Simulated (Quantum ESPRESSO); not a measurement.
# GaHO2 (Pmn2_1) in Quantum ESPRESSO: further runs, part 4 of 5

Quantum ESPRESSO 7.5. Earlier steps stand in the parts before.

## Step 5: Phonons, WC

File pw.in:

```
&CONTROL
  calculation = 'scf'
  prefix = 'pwscf'
  outdir = './tmp'
  pseudo_dir = './pseudo'
  tprnfor = .true.
  tstress = .true.
  disk_io = 'low'
/
&SYSTEM
  ibrav = 0
  nat = 8
  ntyp = 3
  ecutwfc = 84
  nbnd = 36
  input_dft = 'wc'
  occupations = 'smearing'
  smearing = 'fd'
  degauss = 0.00367493
/
&ELECTRONS
  conv_thr = 1.6d-09
  electron_maxstep = 120
  mixing_beta = 0.5
/
ATOMIC_SPECIES
Ga    69.7230 Ga.upf
O     15.9990 O.upf
H      1.0080 H.upf
CELL_PARAMETERS angstrom
   2.9646530700    0.0000000000    0.0000000000
   0.0000000000    4.3335555800    0.0000000000
   0.0000000000    0.0000000000    4.9000694500
ATOMIC_POSITIONS crystal
Ga     0.0000000000    0.7752454800    0.0012510600
Ga     0.5000000000    0.2247545200    0.5012510600
O      0.5000000000    0.0088000100    0.8502560500
O      0.0000000000    0.9911999900    0.3502560500
O      0.5000000000    0.4950440100    0.1430453400
O      0.0000000000    0.5049559900    0.6430453400
H      0.0000000000    0.6949349600    0.5187475500
H      0.5000000000    0.3050650400    0.0187475500
K_POINTS automatic
4 2 2 1 1 1
```

File relax.in:

```
&CONTROL
  calculation = 'relax'
  prefix = 'pwscf'
  outdir = './tmp'
  pseudo_dir = './pseudo'
  tprnfor = .true.
  tstress = .true.
  disk_io = 'low'
  nstep = 40
  forc_conv_thr = 0.0001
  etot_conv_thr = 1d-06
/
&SYSTEM
  ibrav = 0
  nat = 8
  ntyp = 3
  ecutwfc = 84
  nbnd = 36
  input_dft = 'wc'
  occupations = 'smearing'
  smearing = 'fd'
  degauss = 0.00367493
/
&ELECTRONS
  conv_thr = 1.6d-09
  electron_maxstep = 120
  mixing_beta = 0.5
/
&IONS
  ion_dynamics = 'bfgs'
/
ATOMIC_SPECIES
Ga    69.7230 Ga.upf
O     15.9990 O.upf
H      1.0080 H.upf
CELL_PARAMETERS angstrom
   2.9646530700    0.0000000000    0.0000000000
   0.0000000000    4.3335555800    0.0000000000
   0.0000000000    0.0000000000    4.9000694500
ATOMIC_POSITIONS crystal
Ga     0.0000000000    0.7752454800    0.0012510600
Ga     0.5000000000    0.2247545200    0.5012510600
O      0.5000000000    0.0088000100    0.8502560500
O      0.0000000000    0.9911999900    0.3502560500
O      0.5000000000    0.4950440100    0.1430453400
O      0.0000000000    0.5049559900    0.6430453400
H      0.0000000000    0.6949349600    0.5187475500
H      0.5000000000    0.3050650400    0.0187475500
K_POINTS automatic
4 2 2 1 1 1
```

File scf2.in:

```
&CONTROL
  calculation = 'scf'
  prefix = 'pwscf'
  outdir = './tmp'
  pseudo_dir = './pseudo'
  tprnfor = .true.
  tstress = .true.
  disk_io = 'low'
/
&SYSTEM
  ibrav = 0
  nat = 8
  ntyp = 3
  ecutwfc = 84
  nbnd = 36
  input_dft = 'wc'
  occupations = 'fixed'
/
&ELECTRONS
  conv_thr = 1d-13
  electron_maxstep = 120
  mixing_beta = 0.5
  startingpot = 'file'
  startingwfc = 'file'
/
ATOMIC_SPECIES
Ga    69.7230 Ga.upf
O     15.9990 O.upf
H      1.0080 H.upf
CELL_PARAMETERS angstrom
   2.9646530700    0.0000000000    0.0000000000
   0.0000000000    4.3335555800    0.0000000000
   0.0000000000    0.0000000000    4.9000694500
ATOMIC_POSITIONS crystal
Ga     0.0000000000    0.7718344253    0.0014205306
Ga     0.5000000000    0.2281655747    0.5014205306
O      0.5000000000    0.0123445992    0.8543819881
O      0.0000000000    0.9876554008    0.3543819881
O      0.5000000000    0.4928990496    0.1419621883
O      0.0000000000    0.5071009504    0.6419621883
H      0.0000000000    0.7029151069    0.5155352931
H      0.5000000000    0.2970848931    0.0155352931
K_POINTS automatic
4 2 2 1 1 1
```

File ph.in:

```
phonons of GaHO2
&INPUTPH
  prefix = 'pwscf'
  outdir = './tmp'
  tr2_ph = 1d-16
  fildyn = 'dyn'
  niter_ph = 60
  alpha_mix(1) = 0.7
  epsil = .true.
/
0.0000000000 0.0000000000 0.0000000000
```

File dynmat.in:

```
&INPUT
  fildyn = 'dyn'
  asr = 'crystal'
  lperm = .true.
  filout = 'dynmat.disp'
  fileig = 'dynmat.eig'
/
```

File dynmat_lo.in:

```
&INPUT
  fildyn = 'dyn'
  asr = 'crystal'
  filout = 'dynmat_lo.disp'
  fileig = 'dynmat_lo.eig'
  q(1) = 0
  q(2) = 0
  q(3) = 1
/
```

Potentials or basis: PseudoDojo 0.4.1 SR PBE standard.

Started as:

```
$ OMP_NUM_THREADS=1 pw.x -in pw.in > pw.out
$ OMP_NUM_THREADS=1 pw.x -in relax.in > relax.out
$ OMP_NUM_THREADS=1 pw.x -in scf2.in > scf2.out
$ OMP_NUM_THREADS=1 ph.x -in ph.in > ph.out
$ OMP_NUM_THREADS=1 dynmat.x -in dynmat.in > dynmat.out
$ OMP_NUM_THREADS=1 dynmat.x -in dynmat_lo.in > dynmat_lo.out
```

pw.out:

```text
This program is part of the open-source Quantum ESPRESSO suite
     for quantum simulation of materials; please cite
         "P. Giannozzi et al., J. Phys.:Condens. Matter 21 395502 (2009);
         "P. Giannozzi et al., J. Phys.:Condens. Matter 29 465901 (2017);
         "P. Giannozzi et al., J. Chem. Phys. 152 154105 (2020);
     in publications or presentations arising from this work. More details at

     IMPORTANT: XC functional enforced from input :
     Exchange-correlation= WC
                           (   1   4  11   4   0   0   0)
     Any further DFT definition will be discarded
     Please, verify this is what you really want

     Message from routine setup:
     using ibrav=0 with symmetry is DISCOURAGED, use correct ibrav instead

     G-vector sticks info
     --------------------
     sticks:   dense  smooth     PW     G-vecs:    dense   smooth      PW
     Sum        1223    1223    345                44221    44221    6473

     Using Slab Decomposition

     bravais-lattice index     =            0
     lattice parameter (alat)  =       5.6024  a.u.
     unit-cell volume          =     424.8319 (a.u.)^3
     number of atoms/cell      =            8
     number of atomic types    =            3
     number of electrons       =        52.00
     number of Kohn-Sham states=           36
     kinetic-energy cutoff     =      84.0000  Ry
     charge density cutoff     =     336.0000  Ry
     scf convergence threshold =      1.6E-09
     mixing beta               =       0.5000
     number of iterations used =            8  plain     mixing
     Exchange-correlation= WC
                           (   1   4  11   4   0   0   0)

     celldm(1)=   5.602382  celldm(2)=   0.000000  celldm(3)=   0.000000
     celldm(4)=   0.000000  celldm(5)=   0.000000  celldm(6)=   0.000000

     crystal axes: (cart. coord. in units of alat)
               a(1) = (   1.000000   0.000000   0.000000 )
               a(2) = (   0.000000   1.461741   0.000000 )
               a(3) = (   0.000000   0.000000   1.652831 )

     reciprocal axes: (cart. coord. in units 2 pi/alat)
               b(1) = (  1.000000  0.000000  0.000000 )
               b(2) = (  0.000000  0.684116  0.000000 )
               b(3) = (  0.000000  0.000000  0.605023 )

     PseudoPot. # 1 for Ga read from file:
     Ga.upf
[... 38 lines left out ...]

     site n.     atom                  positions (alat units)
         1        Ga     tau(   1) = (   0.0000000   1.1332083   0.0020678  )
         2        Ga     tau(   2) = (   0.5000000   0.3285329   0.8284831  )
         3        O      tau(   3) = (   0.5000000   0.0128633   1.4053293  )
         4        O      tau(   4) = (   0.0000000   1.4488779   0.5789139  )
         5        O      tau(   5) = (   0.5000000   0.7236262   0.2364297  )
         6        O      tau(   6) = (   0.0000000   0.7381150   1.0628450  )
         7        H      tau(   7) = (   0.0000000   1.0158151   0.8574018  )
         8        H      tau(   8) = (   0.5000000   0.4459261   0.0309865  )

     number of k points=     2  Fermi-Dirac smearing, width (Ry)=  0.0037
                       cart. coord. in units 2pi/alat
        k(    1) = (   0.1250000   0.1710289   0.1512557), wk =   1.0000000
        k(    2) = (   0.3750000   0.1710289   0.1512557), wk =   1.0000000

     Dense  grid:    44221 G-vectors     FFT dimensions: (  36,  48,  60)

     Initial potential from superposition of free atoms

     starting charge      51.9946, renormalised to      52.0000
     Starting wfcs are   36 randomized atomic wfcs

     Self-consistent Calculation

     iteration #  1     ecut=    84.00 Ry     beta= 0.50
     Davidson diagonalization with overlap
     ethr =  1.00E-02,  avg # of iterations =  3.0

     total energy              =    -439.78290632 Ry
     estimated scf accuracy    <       1.14745965 Ry
[... 57 lines left out ...]
     iteration # 10     ecut=    84.00 Ry     beta= 0.50
     Davidson diagonalization with overlap
     ethr =  5.02E-11,  avg # of iterations =  2.0

     End of self-consistent calculation

          k = 0.1250 0.1710 0.1513 (  5524 PWs)   bands (ev):

   -10.8053  -9.9766  -8.8935  -8.6039  -4.4411  -4.3267  -4.3142  -4.2975
    -4.2198  -4.1455  -4.1361  -4.1113  -4.0571  -3.7121   1.5424   2.0196
     2.8502   4.7308   5.1449   5.7410   6.1338   6.9355   7.1044   7.3549
     7.6921   7.9501  13.6125  15.5558  16.9533  17.6477  19.2588  20.6145
    20.8171  21.2866  21.7605  22.1207

          k = 0.3750 0.1710 0.1513 (  5536 PWs)   bands (ev):

   -10.2443  -9.9002  -8.6703  -8.5438  -4.3779  -4.3027  -4.2610  -4.1894
    -4.1616  -4.1305  -4.1051  -4.0899  -3.7897  -3.5237   1.7232   2.1011
     2.8404   3.2893   4.3153   4.5558   5.2223   6.0444   6.3037   7.4302
     7.7076   7.8186  14.8583  15.6839  17.6058  18.5781  19.5313  20.2152
    20.7511  20.9382  21.5597  22.0210

     the Fermi energy is     9.8985 ev

!    total energy              =    -440.13188684 Ry
     estimated scf accuracy    <          2.5E-10 Ry
     smearing contrib. (-TS)   =       0.00000000 Ry
     internal energy E=F+TS    =    -440.13188684 Ry

     The total energy is F=E-TS. E is the sum of the following terms:
     one-electron contribution =    -129.42801636 Ry
     hartree contribution      =     110.29866763 Ry
     xc contribution           =    -118.42160908 Ry
     ewald contribution        =    -302.58092902 Ry

     convergence has been achieved in  10 iterations

     Forces acting on atoms (cartesian axes, Ry/au):

     atom    1 type  1   force =     0.00000000   -0.00120577   -0.00089474
     atom    2 type  1   force =     0.00000000    0.00120577   -0.00089474
     atom    3 type  2   force =     0.00000000    0.00246549    0.00289190
     atom    4 type  2   force =     0.00000000   -0.00246549    0.00289190
     atom    5 type  2   force =    -0.00000000    0.00964277    0.00643992
     atom    6 type  2   force =     0.00000000   -0.00964277    0.00643992
     atom    7 type  3   force =     0.00000000    0.01014843   -0.00843708
     atom    8 type  3   force =     0.00000000   -0.01014843   -0.00843708

     Total force =     0.025508     Total SCF correction =     0.000013

     Computing stress (Cartesian axis) and pressure

          total   stress  (Ry/bohr**3)                   (kbar)     P=       14.53
   0.00008019   0.00000000   0.00000000           11.80        0.00        0.00
   0.00000000   0.00009692   0.00000000            0.00       14.26        0.00
   0.00000000   0.00000000   0.00011925            0.00        0.00       17.54

=------------------------------------------------------------------------------=
   JOB DONE.
=------------------------------------------------------------------------------=
```

It took 9.1 min on 1 thread of Arm Neoverse V2, shared host; peak memory 0.12 GiB.

Results:

| Item | Value |
| --- | --- |
| Free energy | -5988.3107 eV |
| Pressure after relaxing | 0.0 GPa |
| Electronic dielectric tensor (diagonal) | 3.88, 4.02, 3.94 |
| Born charges (mean of the diagonal) | Ga +3.31; O -2.13, -2.00; H +0.87 e |
| Highest phonon frequency at Γ, LO-TO splitting left out | 2284 cm⁻¹ |
| Most unstable mode | 21i cm⁻¹ |
| Static dielectric tensor (diagonal) | 10.08, 16.54, 13.62 |

Stress tensor (GPa, compression positive):
```
 0.47  0.00  0.00
 0.00 -0.86  0.00
 0.00  0.00  0.43
```

The path:
| step | energy change (eV) | largest force (eV/Å) | pressure (GPa) |
| --- | --- | --- | --- |
| 1 | 0.0000 | 0.3393 | 1.45 |
| 2 | -0.0046 | 0.1367 | 0.85 |
| 3 | -0.0059 | 0.1184 | 0.74 |
| 4 | -0.0072 | 0.0960 | 0.64 |
| 5 | -0.0087 | 0.0667 | 0.52 |
| 6 | -0.0102 | 0.0409 | 0.33 |
| 7 | -0.0106 | 0.0373 | 0.20 |
| 8 | -0.0108 | 0.0347 | 0.17 |
| 9 | -0.0109 | 0.0305 | 0.14 |
| 10 | -0.0112 | 0.0203 | 0.11 |
| 11 | -0.0113 | 0.0150 | 0.06 |
| 12 | -0.0113 | 0.0115 | 0.06 |
| 13 | -0.0113 | 0.0069 | 0.04 |
| 14 | -0.0114 | 0.0052 | 0.02 |
| 15 | -0.0114 | 0.0037 | 0.02 |
| 16 | -0.0114 | 0.0008 | 0.01 |

Final structure:
```yaml
crystal:
  lattice:
    - [2.96465, 0.00000, 0.00000]
    - [0.00000, 4.33356, 0.00000]
    - [0.00000, 0.00000, 4.90007]
  atoms:
    - { symbol: Ga, position: [0.00000, 0.77183, 0.00142] }
    - { symbol: Ga, position: [0.50000, 0.22817, 0.50142] }
    - { symbol: O, position: [0.50000, 0.01234, 0.85438] }
    - { symbol: O, position: [0.00000, 0.98766, 0.35438] }
    - { symbol: O, position: [0.50000, 0.49290, 0.14196] }
    - { symbol: O, position: [0.00000, 0.50710, 0.64196] }
    - { symbol: H, position: [0.00000, 0.70292, 0.51554] }
    - { symbol: H, position: [0.50000, 0.29708, 0.01554] }
```

Levels at points of the mesh, in eV from the valence-band top:
| k point | band 22 | band 23 | band 24 | band 25 | band 26 | band 27 | band 28 | band 29 |
| --- | --- | --- | --- | --- | --- | --- | --- | --- |
| (0.12, 0.25, 0.25) | -0.98 | -0.83 | -0.57 | -0.24 | 0.00 | 5.64 | 7.58 | 9.00 |

Phonon frequencies in cm⁻¹ (negative: imaginary):
| q point | frequencies |
| --- | --- |
| (0.000, 0.000, 0.000) | -21 -6 10 150 193 219 300 306 311 339 366 418 475 478 503 518 559 661 1168 1199 1307 1366 2244 2284 |

Electronic dielectric tensor:
```
3.88 0.00 0.00
0.00 4.02 0.00
0.00 0.00 3.94
```

Born effective charge tensors (e):
atom 1, Ga
```
3.41 0.00 0.00
0.00 3.17 0.21
0.00 0.10 3.35
```
atom 2, Ga
```
 3.41  0.00  0.00
 0.00  3.17 -0.21
 0.00 -0.10  3.35
```
atom 3, O
```
-1.92  0.00  0.00
 0.00 -2.29  0.14
 0.00  0.17 -2.16
```
atom 4, O
```
-1.92  0.00  0.00
 0.00 -2.29 -0.14
 0.00 -0.17 -2.16
```
atom 5, O
```
-1.64  0.00  0.00
 0.00 -2.43 -0.01
 0.00  0.09 -1.94
```
atom 6, O
```
-1.64  0.00  0.00
 0.00 -2.43  0.01
 0.00 -0.09 -1.94
```
atom 7, H
```
 0.26  0.00  0.00
 0.00  1.55 -0.85
 0.00 -0.71  0.80
```
atom 8, H
```
0.26 0.00 0.00
0.00 1.55 0.85
0.00 0.71 0.80
```

Optical modes at Γ, degenerate ones joined, polar ones without the macroscopic field:
```tsv
cm⁻¹	components	symmetry	active in	IR intensity, summed ((D/Å)²/amu)
150	1	A2	Raman	0.00
193	1	A1	IR and Raman	0.52
219	1	B1	IR and Raman	1.99
301	1	A1	IR and Raman	21.09
306	1	B1	IR and Raman	24.82
311	1	B2	IR and Raman	9.62
339	1	A2	Raman	0.00
366	1	A1	IR and Raman	0.04
418	1	B2	IR and Raman	13.93
475	1	A2	Raman	0.00
478	1	B1	IR and Raman	5.34
503	1	A1	IR and Raman	0.53
518	1	A1	IR and Raman	6.50
559	1	B1	IR and Raman	0.08
661	1	B1	IR and Raman	3.05
1168	1	A2	Raman	0.00
1199	1	B2	IR and Raman	5.46
1306	1	B1	IR and Raman	12.06
1366	1	A1	IR and Raman	3.45
2244	1	A1	IR and Raman	51.36
2283	1	B1	IR and Raman	134.80
```

Zone-centre frequencies without and with the macroscopic field along z (cm⁻¹):
```csv
,optical modes in rising order
without,150 193 219 301 306 311 339 366 418 475 478 503 518 559 661 1168 1199 1306 1366 2244 2283
with the field,150 196 219 306 311 339 366 418 434 475 478 504 559 624 661 1168 1199 1306 1377 2283 2346
```

Static dielectric tensor, electrons and zone-centre modes:
```
10.08  0.00  0.00
 0.00 16.54  0.00
 0.00  0.00 13.62
```

Caveat: the k mesh is coarse (spacing up to 0.72 Å⁻¹), so the values aren't converged; the mesh is thin for the dielectric tensor, Born charges and intensities, which usually come out too large; the potentials were made for another functional, which shifts forces and pressure; the Born charges break their sum rule by 0.11 e, a sign of too thin a mesh.

(Continued in part 5 of 5.)
